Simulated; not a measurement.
Crystal: TaS2.

```
Ta S
1.0
     3.33852    0.00000    0.00000
    -1.66926    2.89124    0.00000
     0.00000    0.00000   12.55107
Ta S
2 4
Direct
  0.00000 0.00000 0.75000
  0.00000 0.00000 0.25000
  0.33333 0.66667 0.37347
  0.66667 0.33333 0.87347
  0.66667 0.33333 0.62653
  0.33333 0.66667 0.12653
```

The cell is a database's computed one.

```yaml
Program: an electronic-structure code
Task: single point
Functional: PBE
Potentials_or_basis: built-in PAW
Cutoff: "420 eV (not typed: the program's choice for these potentials)"
k_mesh: 9 × 9 × 3
Occupations: fermi-dirac, width 0.05 eV
Spin: no spin polarisation
```

On this cell: pressure 1.4 GPa; largest force 0.197 eV/Å; band gap on the k mesh none (metal or under the smearing width).

The same run follows on a disturbed copy (atoms moved at random, drawn with an rms of 0.05 Å):

```
Ta S
1.0
     3.33852    0.00000    0.00000
    -1.66926    2.89124    0.00000
     0.00000    0.00000   12.55107
Ta S
2 4
Direct
  0.98191 0.98664 0.75168
  0.00020 0.00754 0.24924
  0.32466 0.66887 0.37447
  0.69341 0.35555 0.87053
  0.66326 0.33103 0.62551
  0.32071 0.64904 0.12586
```

**Question.** What does the disturbed cell give?

**Answer.** The energy (extrapolated to zero smearing) moves by +21.2 meV/atom; pressure 1.9 GPa; largest force 1.791 eV/Å; band gap on the k mesh none (metal or under the smearing width).

Forces in eV/Å, atoms in the order of the input:
```
Ta   0.900  1.046 -1.143
Ta  -0.147 -0.611  0.320
S    0.133  0.117 -0.137
S   -0.602 -0.789  1.105
S   -0.304 -0.257  0.061
S    0.021  0.494 -0.207
```

Stress tensor (GPa, compression positive):
```
 0.38 -0.74 -0.28
-0.74  2.17 -1.75
-0.28 -1.75  3.23
```

Caveats: this functional lacks dispersion, which binds the layers, so the pressure and a relaxed spacing across them are unreliable (some runs).

Time and hardware: of two timed runs behind this (PBE single point; inputs of 6 atoms), the shorter needed 3.3 s of wall time and the longer 19 s, on 2 threads of Arm Neoverse V1. Launch command: `dft run input.yaml --threads 2 --pin off --max-ram 5120MiB --backend cpu --events-out ev --progress --plain --runs-dir out`. The hosts were shared, so the times are rough. The program was a development build.
